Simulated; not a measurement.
**CuF2 (P2_1/c): one cell, several electronic states**

Computed with an electronic-structure code (plane waves, PAW): LDA+U, U_eff = 6.0 eV (Dudarev form) on Cu d, fully localised double counting, scalar-relativistic datasets, 420 eV, PAW set soft_2 (made for PBE), 7×4×4 mesh, Gaussian smearing of 0.05 eV.

```yaml
crystal:
  lattice:
    - [3.30900, 0.00000, 0.00000]
    - [0.00000, 4.56900, 0.00000]
    - [-2.77045, 0.00000, 4.59082]
  atoms:
    - { symbol: Cu, position: [0.00000, 0.00000, 0.00000] }
    - { symbol: Cu, position: [0.00000, 0.50000, 0.50000] }
    - { symbol: F, position: [0.25580, 0.29680, 0.29510] }
    - { symbol: F, position: [0.74420, 0.79680, 0.20490] }
    - { symbol: F, position: [0.74420, 0.70320, 0.70490] }
    - { symbol: F, position: [0.25580, 0.20320, 0.79510] }
```

The structure is that of a cell as deposited in COD, unrelaxed.

Cell and atoms stay fixed, and the cell was started in 17 ways, without spin–orbit coupling. The starts were built for 9 d electrons on Cu, a formal count that the converged states needn't keep. Starting moments of the plain starts: Cu1 1.00; Cu2 1.00 μB (atoms counted from 1).

Energies count from the lowest free state found; constrained states (a lock kept on the moments, or spin off) can lie above or below free ones. A natural orbital (eigenvector of a shell's occupation matrix) is counted as filled above 0.75 (0.9 in a metal) and as partly filled from 0.35 up to that; ↑ and ↓ are the spin channels.

| state | reached from | ΔE (meV/atom) | gap (eV) | P (GPa) | cell spin moment (μB) | site spin moments (μB; Gaussian-weighted where vectors) | shell filling | Hubbard energy (eV/cell) | flags |
| --- | --- | --- | --- | --- | --- | --- | --- | --- | --- |
| 1 | ferrimagnetic site moments held at Cu1 0.77; Cu2 -0.31 μB at first, then free; antiferromagnetic start, free; antiferromagnetic site moments held at Cu1 0.77; Cu2 -0.77 μB at first, then free | 0.0 | 2.30 | -7.2 | 0.00 | Cu 0.75, -0.75 | Cu 5↑ 4↓, 9.21 e; Cu 4↑ 5↓, 9.21 e | 1.40 | – |
| 2 | antiferromagnetic directions held (constrained) | 0.0 | 2.30 | -7.2 | 0.00 | Cu 0.75, -0.75 | Cu 5↑ 4↓, 9.21 e; Cu 4↑ 5↓, 9.21 e | 1.40 | – |
| 3 | canted directions held, 30° (constrained) | 7.9 | 1.86 | – | 1.92 | Cu1 (0.00, 0.00, 0.79); Cu2 (0.40, 0.00, 0.68) | Cu 9 filled of 10 spin orbitals, 9.20 e | 1.37 | – |
| 4 | ferromagnetic start, free, symmetry kept, no search; ferromagnetic start, free, default search; total moment held at first, then free, 1.00 μB per cell; 1 more | 8.6 | 1.80 | -6.9 | 2.00 | Cu 0.77; F 0.10 | Cu 5↑ 4↓, 9.20 e | 1.37 | – |
| 5 | site moments held at Cu1 0.62; Cu2 0.62 μB (constrained) | 42.0 | 0.06 | – | 1.99 | Cu 0.61; F 0.15 | Cu 5↑ 4↓, 9.29 e | 1.60 | – |
| 6 | ferrimagnetic site moments held at Cu1 0.77; Cu2 -0.39 μB (constrained) | 72.5 | metal | – | 0.16 | Cu 0.77, -0.39 | Cu 5↑ 4↓, 9.20 e; Cu 4↑(+1 partly) 5↓, 9.37 e | 1.75 | lock stalled near its target |
| 7 | total moment locked, 2.20 μB per cell (constrained) | 101.2 | metal | -6.0 | 2.20 | Cu 0.80; F 0.12 | Cu 5↑ 4↓, 9.19 e | 1.48 | – |
| 8 | total moment locked, 1.00 μB per cell (constrained) | 151.4 | metal | -7.1 | 1.00 | Cu 0.43 | Cu 5↑ 4↓(+1 partly), 9.34 e | 2.26 | – |
| 9 | site moments held at Cu1 0.23; Cu2 0.23 μB (constrained) | 185.2 | metal | – | 0.77 | Cu 0.23; F 0.06 | Cu 4↑(+1 partly) 4↓(+1 partly), 9.39 e | 2.50 | lock stalled near its target |
| 10 | total moment locked, 0.50 μB per cell (constrained) | 194.4 | metal | -7.4 | 0.50 | Cu 0.23 | Cu 4↑(+1 partly) 4↓(+1 partly), 9.39 e | 2.56 | – |
| 11 | total moment locked at zero, no site moments, 0.00 μB per cell (constrained) | 212.0 | metal | -7.5 | 0.00 | under 0.05 | Cu 4↑(+1 partly) 4↓(+1 partly), 9.40 e | 2.67 | – |
| 12 | no spin polarisation | 212.0 | metal | -7.5 | 0.00 | under 0.05 | Cu 4 filled, 1 partly in each spin, 9.40 e | 2.67 | – |

The lowest free state (state 1) has a gap of 2.30 eV. Its natural occupations are Cu1 spin up: 0.99 0.99 1.00 1.00 1.00; Cu1 spin down: 0.25 0.99 1.00 1.00 1.00; Cu2 spin up: 0.25 0.99 1.00 1.00 1.00; Cu2 spin down: 0.99 0.99 1.00 1.00 1.00. Since all bands are wholly filled or empty, the fractional occupations (0.25) come from mixing of the shell with the neighbours' orbitals (covalency), not from partly filled bands. The Hubbard potential on a natural orbital is U(½ − λ), so on Cu1 an orbital at λ = 0.99 is pushed 4.4 eV below one at λ = 0.25 of the same spin (U × 0.74). The gap is 2.30 eV; it is smaller, since bands have width and a band edge can belong to other orbitals than these. The crystal field splits d orbitals too, which this count leaves out.

State 4 lies 8.6 meV/atom higher, or 0.051 eV per cell. It has a gap of 1.80 eV and a whole-number cell moment of 2 μB, as a collinear insulator must have; natural occupations Cu1 spin up: 0.99 0.99 1.00 1.00 1.00; Cu1 spin down: 0.25 0.99 1.00 1.00 1.00; Cu2 spin up: 0.99 0.99 1.00 1.00 1.00; Cu2 spin down: 0.25 0.99 1.00 1.00 1.00. They differ in magnetic order (signs of the magnetic ions' moments, up to an overall flip, +− in state 1, ++ in state 4). With J = 0 the Hubbard energy is (U/2) Σ λ(1 − λ), a penalty on fractional natural occupations. The sums Σ λ(1 − λ) over the cell's shells are 0.47 for state 1 and 0.46 for state 4, which at U/2 = 3.00 eV give 1.40 and 1.37 eV per cell. The two differ by 0.03 eV, within U times the program's tolerance on the occupations (0.01), so the energy difference isn't parted into terms.

Opposed moments on the two ions of this cell turn none of the 2 nearest magnetic neighbours at 3.31 Å against each other, so an order that turns all of them can't form here.

In the lowest free state the fixed cell carries a pressure of -7.2 GPa (the cell is larger than this level of theory would relax to) and forces up to 0.14 eV/Å; relaxing would change energies and could change the order of close states.

Other starts might reach a lower state still. For metallic states the mesh is coarse, so energy differences carry some meV/atom. U wasn't fitted or computed for this material, so the results show what this U gives and needn't match the real solid. Stress under a held lock on site moments or directions isn't converged. A gap on the mesh alone may shrink between mesh points.

Time and hardware: 17 timed runs behind this (inputs of 6 atoms) needed 3.4 to 68 s of wall time each (median 13 s), on 4 threads of Arm Neoverse V1. Launch command: `dft run input.yaml --threads 4 --pin off --max-ram 6144MiB --backend cpu --events-out ev --progress --plain --runs-dir out`. The hosts were shared, and the program was a development build.
